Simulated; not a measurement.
**ZrZnN₂: distorted cells**

Method: DFT PBEsol, scalar-relativistic, plane waves, PAW.

Settings: cutoff 420 eV, Γ-centred mesh 9×9×6 on the computed 4-atom cell, Gaussian smearing of 0.02 eV; no spin polarisation.

Reference cell:

```yaml
crystal:
  lattice:
    - [3.28126, 0.00000, 0.00000]
    - [-1.64063, 2.84165, 0.00000]
    - [0.00000, 0.00000, 5.28227]
  atoms:
    - { symbol: Zr, position: [0.00000, 0.00000, 0.00213] }
    - { symbol: Zn, position: [0.66667, 0.33333, 0.45003] }
    - { symbol: N, position: [0.33333, 0.66667, 0.26049] }
    - { symbol: N, position: [0.66667, 0.33333, 0.81732] }
```

Each variant moves atoms of this cell by the vectors given, if any (Å), and then applies a symmetric strain (tensor components, Cartesian axes). The reference cell isn't relaxed at this level. Energies are per atom at zero smearing, counted from the lowest variant. Pressure is positive in compression.

1. strain (xx yy zz yz xz xy, %) 0.28 0.28 -1.22 0.00 0.00 0.00; moves: Zr1 (0.000, 0.000, -0.057); Zn2 (0.000, 0.000, 0.048); N3 (0.000, 0.000, 0.071); N4 (0.000, 0.000, -0.062)
2. strain (xx yy zz yz xz xy, %) -4.42 -5.16 -0.36 -3.00 -1.52 1.35; moves: Zr1 (0.008, -0.098, 0.226); Zn2 (-0.238, -0.092, -0.100); N3 (-0.013, 0.019, -0.157); N4 (0.243, 0.171, 0.030)
3. no strain; moves: N3 (0.000, 0.150, 0.000)
4. strain (xx yy zz yz xz xy, %) 3.57 3.57 0.57 0.00 0.00 0.00; moves: Zr1 (0.000, 0.000, 0.041); Zn2 (0.000, 0.000, -0.396); N3 (0.000, 0.000, 0.058); N4 (0.000, 0.000, 0.297)
5. strain (xx yy zz yz xz xy, %) 5.55 5.55 2.55 0.00 0.00 0.00; moves: Zr1 (0.000, 0.000, -0.041); Zn2 (0.000, 0.000, 0.042); N3 (0.000, 0.000, -0.009); N4 (0.000, 0.000, 0.007)
6. strain (xx yy zz yz xz xy, %) 1.80 0.97 1.12 -0.01 0.04 0.05; moves: Zr1 (0.228, -0.005, -0.076); Zn2 (-0.353, 0.034, 0.195); N3 (0.112, 0.017, -0.115); N4 (0.014, -0.045, -0.004)
7. strain (xx yy zz yz xz xy, %) -0.25 0.50 -0.43 1.00 0.37 0.00; moves: Zr1 (-0.040, 0.112, 0.230); Zn2 (0.230, 0.046, -0.177); N3 (-0.106, 0.003, 0.132); N4 (-0.084, -0.162, -0.185)
8. strain (xx yy zz yz xz xy, %) -1.28 -1.28 1.72 0.00 0.00 0.00; moves: Zr1 (0.000, 0.000, 0.101); Zn2 (0.000, 0.000, 0.075); N3 (0.000, 0.000, -0.154); N4 (0.000, 0.000, -0.022)

```json
{"result": "A", "ΔE (meV/atom)": "34.4", "P (GPa)": "-2.87", "largest force (eV/Å)": "2.14", "gap on mesh (eV)": "1.81"}
{"result": "B", "ΔE (meV/atom)": "0.0", "P (GPa)": "-2.76", "largest force (eV/Å)": "0.88", "gap on mesh (eV)": "1.98"}
{"result": "C", "ΔE (meV/atom)": "153.7", "P (GPa)": "-21.98", "largest force (eV/Å)": "0.73", "gap on mesh (eV)": "1.84"}
{"result": "D", "ΔE (meV/atom)": "486.1", "P (GPa)": "2.37", "largest force (eV/Å)": "6.84", "gap on mesh (eV)": "0.88"}
{"result": "E", "ΔE (meV/atom)": "160.6", "P (GPa)": "-1.06", "largest force (eV/Å)": "3.70", "gap on mesh (eV)": "1.53"}
{"result": "F", "ΔE (meV/atom)": "604.8", "P (GPa)": "41.74", "largest force (eV/Å)": "5.66", "gap on mesh (eV)": "1.95"}
{"result": "G", "ΔE (meV/atom)": "278.0", "P (GPa)": "-1.82", "largest force (eV/Å)": "2.44", "gap on mesh (eV)": "2.02"}
{"result": "H", "ΔE (meV/atom)": "55.6", "P (GPa)": "1.78", "largest force (eV/Å)": "2.17", "gap on mesh (eV)": "1.79"}
```

(1) Which variant gave which result?

An odd mesh misses points on the zone edge, so a gap read on it can be too wide.

Answers

(1) A is 1, B is 3, C is 5, D is 7, E is 6, F is 2, G is 4, H is 8.

Cost: 8 timed runs behind this (PBEsol single point; inputs of 4 atoms) needed 6.1 to 28 s of wall time each (median 12 s), on one thread (processor not recorded). The program was a development build.
